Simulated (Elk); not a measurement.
## PbS (Galena) under changes of volume

One of the cells (26.086 Å³/atom); the others are scaled copies at fixed shape and fractional positions:

```
CELL_PARAMETERS angstrom
0.00000 2.96575 2.96575
2.96575 0.00000 2.96575
2.96575 2.96575 0.00000
ATOMIC_POSITIONS crystal
Pb 0.00000 0.00000 0.00000
S 0.50000 0.50000 0.50000
```

- Program: Elk 11.2.3 (patched build)
- Functional: LDA
- Potentials or basis: APW+lo converged
- rgkmax: 10
- k mesh: 8 × 8 × 8
- Occupations: fermi-dirac, width 0.05 eV
- Spin: no spin polarisation

| volume (Å³/atom) | energy over the lowest point (meV/atom) | gap on the mesh (eV) |
| --- | --- | --- |
| 24.521 | ? | ? |
| 25.042 | 0.00 | 0.08 |
| 25.564 | 2.57 | 0.16 |
| 26.086 | 9.01 | 0.23 |
| 26.607 | 18.92 | 0.30 |
| 27.129 | 31.99 | 0.36 |
| 27.651 | 47.85 | 0.42 |

What does the run at 24.521 Å³/atom give?

Energy over the lowest point 1.64 meV/atom; gap on the mesh 0.01 eV.

Worked out: A Birch-Murnaghan fit of order 3 (a polynomial in V^(-2/3)) to the other rows has its minimum at 24.99 Å³/atom, just outside them, with B0 = V·E''(V) = 64 GPa and B' = 4.2. It gives 1.76 meV/atom at 24.521 Å³/atom, against the run's 1.64.

Energies are extrapolated to zero smearing.

Caveats: spin-orbit coupling is left out, which as a rule narrows the gap of such compounds by several tenths of an eV; some core charge leaks from the spheres.

A mesh can miss the band edges.

Run times: 7 timed runs behind this (LDA equation of state; inputs of 2 atoms) needed 18 to 24 s of wall time each (median 22 s), on 4 threads of Arm Neoverse V2. Launch command: `OMP_NUM_THREADS=4 elk`. The hosts were shared, so the times are rough.
